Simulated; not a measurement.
# Zr$_{3}$Cd: what symmetry allows forces and stress to be

```yaml
crystal:
  lattice:
    - [4.26908, 0.00000, 0.00000]
    - [0.00000, 4.26908, 0.00000]
    - [0.00000, 0.00000, 4.40274]
  atoms:
    - { symbol: Zr, position: [0.00000, 0.50000, 0.51495] }
    - { symbol: Zr, position: [0.50000, 0.00000, 0.51495] }
    - { symbol: Zr, position: [0.50000, 0.50000, 0.94239] }
    - { symbol: Cd, position: [0.00000, 0.00000, 0.02771] }
```

Method: DFT PBE, scalar-relativistic, plane waves, PAW.

Settings: cutoff 420 eV, Γ-centred mesh 8×8×8 on the computed 4-atom cell, Gaussian smearing of 0.10 eV; no spin polarisation.

This distorted cell has space group P4mm, with 8 operations.

Task: Without a calculation: in which directions can each atom feel a force?

Result: A force must be left unchanged by every operation that keeps its atom in place, so it lies in the space that those operations leave fixed. Atoms that the group maps onto each other feel forces of one size.
```tsv
atom	site symmetry	operations at the site	equivalent to atom	allowed force (Cartesian)
Zr1	2mm.	4	1	along (0.00, 0.00, 1.00)
Zr2	2mm.	4	1	along (0.00, 0.00, 1.00)
Zr3	4mm	8	3	along (0.00, 0.00, 1.00)
Cd4	4mm	8	4	along (0.00, 0.00, 1.00)
```

That leaves 3 independent force components of 12, tied by 1 condition that the forces sum to zero, so 2 remain. A relaxation in this cell that keeps the symmetry moves the atoms in these directions alone.

Task: And the stress tensor?

Result: It must be invariant under the point group, which leaves 2 independent components: yz, xz, xy vanish; xx = yy.

Task: Do the computed values obey this?

Result: Yes. Forces (eV/Å):
```
Zr1  0.000  0.000 -1.081
Zr2  0.000  0.000 -1.081
Zr3  0.000  0.000  2.698
Cd4  0.000  0.000 -0.536
```

Stress (GPa, compression positive, xx yy zz yz xz xy): 13.59 13.59 11.40 0.00 0.00 0.00. The program imposes the same operations on density, forces and stress, so this confirms the analysis and is no independent test of the calculation.

Cost: the PBE single point behind this (4 atoms in its input) took 15 s (wall time) on one thread (processor not recorded). The program was a development build.
